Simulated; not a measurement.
MgTe: stable or not

It was relaxed at this level from a Materials Project cell.

The calculation used DFT PBE, scalar-relativistic, plane waves, PAW. Cutoff 420 eV, Γ-centred 6×6×4 mesh (4-atom cell), Gaussian smearing of 0.02 eV, no spin polarisation.

```
Mg Te
1.0
     4.23443    0.00000    0.00000
    -2.11721    3.66712    0.00000
     0.00000    0.00000    6.87847
Mg Te
2 2
Cartesian
  0.0000 0.0000 3.4392
  0.0000 0.0000 0.0000
  0.0000 2.4447 1.7196
  2.1172 1.2224 5.1589
```

Formation energies are uncorrected and refer to the elements' standard structures at the same level.

**Question.** These tests were run: energy against the elements; random kick, then relaxation without symmetry; phonons on a 2×2×1 q mesh; elastic tensor. What do they show?

**Answer.**

| test | result |
| --- | --- |
| energy against the elements | −0.833 eV/atom |
| random kick, then relaxation without symmetry | returns |
| phonons on a 2×2×1 q mesh | no imaginary mode on the mesh |
| elastic tensor | least eigenvalue 17 GPa |

It fails none of these tests. Competing phases weren't compared here.

Spin–orbit coupling, which can matter for Te, is left out. The reference form of Te is held partly by dispersion forces, which this level lacks. The kick test ran on a coarse mesh. The run for the phonons used a 6×6×4 k mesh. The run for the elastic tensor used a 6×6×4 k mesh. Another cell of MgTe relaxed alike, in P6_3mc (a cell as deposited in COD), lies 50 meV/atom lower, so this cell isn't the stable form at this level.

Wall times, where recorded: PBE single point (4 atoms), 2.4 s; PBE cell relaxation (2 runs, 4 atoms), 8.5 to 11 s each; PBE elastic-constant run (4 atoms), 56 s; PBE phonon run, 3.5 min. They ran on one thread of Intel Xeon 6975P-C (Granite Rapids). Launch command: `dft run input.yaml --threads 1 --pin off --max-ram 2560MiB --backend cpu --events-out ev --progress --plain --runs-dir out`. This isn't a like-for-like benchmark. The hosts were shared with other jobs. The program was a development build.
